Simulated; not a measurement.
The system is InCu2.

```
In Cu
1.0
     4.29430    0.00000    0.00000
    -2.14715    3.71897    0.00000
     0.00000    0.00000    5.23280
In Cu
2 4
Direct
  0.66667 0.33333 0.25000
  0.33333 0.66667 0.75000
  0.00000 0.00000 0.50000
  0.00000 0.00000 0.00000
  0.66667 0.33333 0.75000
  0.33333 0.66667 0.25000
```

| Quantity | Value |
| --- | --- |
| Program | unnamed code |
| Task | single point |
| Functional | PBE |
| Potentials or basis | built-in PAW |
| Cutoff | 420 eV (not typed: the program's choice for these potentials) |
| k mesh | 7 × 7 × 5 |
| Occupations | fermi-dirac, width 0.05 eV |
| Spin | no spin polarisation |

On this cell: pressure 14.2 GPa; largest force under 0.003 eV/Å; band gap on the k mesh none (metal or under the smearing width).

The same run follows on a disturbed copy (atoms moved at random, drawn with an rms of 0.05 Å):

```
In Cu
1.0
     4.29430    0.00000    0.00000
    -2.14715    3.71897    0.00000
     0.00000    0.00000    5.23280
In Cu
2 4
Direct
  0.66144 0.33595 0.24901
  0.33037 0.67506 0.74873
  0.00437 0.01035 0.49989
  0.99933 0.99325 0.00365
  0.65977 0.31230 0.75979
  0.33309 0.66590 0.24186
```

Problem. What changes?

Solution. The energy (extrapolated to zero smearing) moves by +14.2 meV/atom; pressure 14.7 GPa; largest force 1.220 eV/Å; band gap on the k mesh none (metal or under the smearing width).

Forces in eV/Å, atoms in the order of the input:
```
In   0.319 -0.054  0.490
In   0.365 -1.111 -0.350
Cu  -0.084 -0.051  0.045
Cu  -0.132  0.100 -0.104
Cu  -0.246  1.014 -0.318
Cu  -0.222  0.101  0.237
```

Stress tensor (GPa, compression positive):
```
13.50  0.24 -0.07
 0.24 17.87  0.10
-0.07  0.10 12.67
```

Of two timed runs behind this (PBE single point; inputs of 6 atoms), the shorter took 2.9 s of wall time and the longer 14 s, on 2 threads of Intel Xeon Platinum 8581C (Emerald Rapids). Launch command: `dft run input.yaml --threads 2 --pin off --max-ram 5120MiB --backend cpu --events-out ev --progress --plain --runs-dir out`. The hosts were shared with other jobs. The program was a development build.
